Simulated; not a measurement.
The calculation used DFT PBE, scalar-relativistic, plane waves, PAW. Settings: cutoff 420 eV, Γ-centred meshes spaced at most about 0.3 Å⁻¹, and about 0.25 Å⁻¹ or finer for metals (2π included), Gaussian smearing. No spin polarisation.

All energies are static (0 K, no zero-point motion).

Compare these two cells of In₃SbTe₂, each relaxed at this level.

A.

```cif
data_structure
_symmetry_space_group_name_H-M 'Immm'
_symmetry_Int_Tables_number 71
_cell_length_a 4.4178
_cell_length_b 6.2048
_cell_length_c 13.2185
_cell_angle_alpha 90.000
_cell_angle_beta 90.000
_cell_angle_gamma 90.000
_cell_volume 362.34
loop_
_atom_site_label
_atom_site_type_symbol
_atom_site_symmetry_multiplicity
_atom_site_Wyckoff_symbol
_atom_site_fract_x
_atom_site_fract_y
_atom_site_fract_z
_atom_site_occupancy
In1 In 2 a 0.00000 0.00000 0.00000 1
In2 In 4 i 0.00000 0.00000 0.65928 1
Sb1 Sb 2 d 0.00000 0.50000 0.00000 1
Te1 Te 4 j 0.00000 0.50000 0.67218 1
```

B.

```cif
data_structure
_symmetry_space_group_name_H-M 'P6/mmm'
_symmetry_Int_Tables_number 191
_cell_length_a 7.1890
_cell_length_b 7.1890
_cell_length_c 4.5242
_cell_angle_alpha 90.000
_cell_angle_beta 90.000
_cell_angle_gamma 120.000
_cell_volume 202.49
loop_
_atom_site_label
_atom_site_type_symbol
_atom_site_symmetry_multiplicity
_atom_site_Wyckoff_symbol
_atom_site_fract_x
_atom_site_fract_y
_atom_site_fract_z
_atom_site_occupancy
In1 In 3 g 0.50000 0.00000 0.50000 1
Sb1 Sb 1 b 0.00000 0.00000 0.50000 1
Te1 Te 2 c 0.33333 0.66667 0.00000 1
```

**Question.** Which form is favoured at zero pressure, and by what margin per atom?

**Answer.** A is lower, by 0.33 eV/atom. A has space group Immm (No. 71), 30.2 Å³/atom and no gap on its mesh; B has space group P6/mmm (No. 191), 33.7 Å³/atom and no gap. Counting Sb or Te atoms around In (for each partner element, those within 1.25 times its shortest distance or 1.15 times the sum of covalent radii, where it is the nearest in units of that sum or under 1.3; a plus sign parts groups by distance over the sum of covalent radii), A has In 6 and B has In 4+2. The denser one is the lower, and pressure would at first widen the difference. In A, In on a site of symmetry mmm has 2 Sb at 3.10 Å and 4 Te at 3.17 Å; Sb is surrounded by 6 In at 3.05–3.10 Å; Te has 6 In at 3.11–3.17 Å; 1 more site not described. In B, In is surrounded by 4 Te at 3.07 Å, 2 Sb at 3.59 Å and 4 In at 3.59 Å; around Sb lie 6 In at 3.59 Å; Te is surrounded by 6 In at 3.07 Å. Origin: A, reached from a Materials Project cell; B, invented.

Spin–orbit coupling, which can matter for Sb and Te, is left out. Cells relaxed within their symmetry can be saddle points.
